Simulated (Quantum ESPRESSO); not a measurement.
## NbH2 under changes of volume

One of the cells (7.917 Å³/atom); the others are scaled copies at fixed shape and fractional positions:

```
Nb H
1.0
     0.00000    2.28150    2.28150
     2.28150    0.00000    2.28150
     2.28150    2.28150    0.00000
Nb H
1 2
Direct
  0.00000 0.00000 0.00000
  0.75000 0.75000 0.75000
  0.25000 0.25000 0.25000
```

* Program: Quantum ESPRESSO 7.5
* Functional: PBE
* Potentials or basis: SSSP 1.3 efficiency PBE
* Cutoff: 816 eV
* Density cutoff: 6531 eV
* k mesh: 10 × 10 × 10
* Occupations: fermi-dirac, width 0.05 eV
* Spin: no spin polarisation

```tsv
volume (Å³/atom)	energy over the lowest point (meV/atom)	pressure (GPa)
7.442	16.57	12.0
7.600	6.86	7.4
7.759	1.48	3.3
7.917	0.00	-0.5
8.076	2.04	-3.8
8.234	?	?
8.392	15.34	-9.6
```

Task: What does the run at 8.234 Å³/atom give?

Result: Energy over the lowest point 7.26 meV/atom; pressure -6.9 GPa.

Worked out: A Birch-Murnaghan fit of order 3 (a polynomial in V^(-2/3)) to the other rows has its minimum at 7.90 Å³/atom with B0 = V·E''(V) = 179 GPa and B' = 4.1. It gives 7.26 meV/atom at 8.234 Å³/atom, against the run's 7.26, and -dE/dV = -6.8 GPa, against -6.9.

Energies are extrapolated to zero smearing.

Run times: 7 timed runs behind this (PBE single point; inputs of 3 atoms) needed 11 s of wall time each, on one thread of Arm Neoverse V2. Launch command: `OMP_NUM_THREADS=1 pw.x -in pw.in > pw.out`. The hosts were shared with other jobs, which can slow a run.
